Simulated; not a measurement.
## Zone-centre phonons of NbRu: input and output

Theory: DFT PBEsol, scalar-relativistic, plane waves, PAW.

Launched with:
```bash
dft run input.yaml --threads 1 --pin off --max-ram 3072MiB --backend cpu --events-out ev --progress --plain --runs-dir out
```

Input (bare energies are in eV):
```yaml
crystal:
  lattice:
    - [3.1421595022, 0.0, 0.0]
    - [0.0, 3.1421595022, 0.0]
    - [0.0, 0.0, 3.1421595022]
  atoms:
    - { symbol: Nb, position: [0.0, 0.0, 0.0] }
    - { symbol: Ru, position: [0.5, 0.5, 0.5] }
basis:
  ecutwfc: 420
kpoints:
  mp_grid: { grid: [14, 14, 14] }
hamiltonian:
  xc: pbesol
scf:
  occupations: { method: fermi_dirac, width: 0.15 }
output:
  eigenvalues: true
phonons:
  method: dfpt
  eigenvectors: true
```

The end of the output:
```
--- Phonons (Γ-DFPT): 2 representative perturbations + reference, on 288 of 2744 k-points (Σ response iterations 6) ---
  k mesh reduced under 8 symmetry operations, with k and −k counted as one. Each operation leaves every solved perturbation unchanged. A smaller set is not used because it would not reduce the number of displacements ...
  ASR residual: 1.663e-3 → 0.000e0 eV/Å²; symmetrization residual: 3.521e-5 eV/Å²
  ASR residual per site (eV/Å²): 1.51e-3 1.66e-3
  Γ frequencies (cm⁻¹): 0.00 0.00 0.00 138.26 138.26 138.26
  non-analytic LO–TO correction: not included (Born effective charges unavailable; polar crystals: no LO–TO splitting at Γ)
```

It took 46 s on 1 thread of Arm Neoverse V1 (shared host), peak memory 0.76 GiB.

In a metal, frequencies and elastic constants depend on the k mesh and the smearing, soft modes and shear constants most.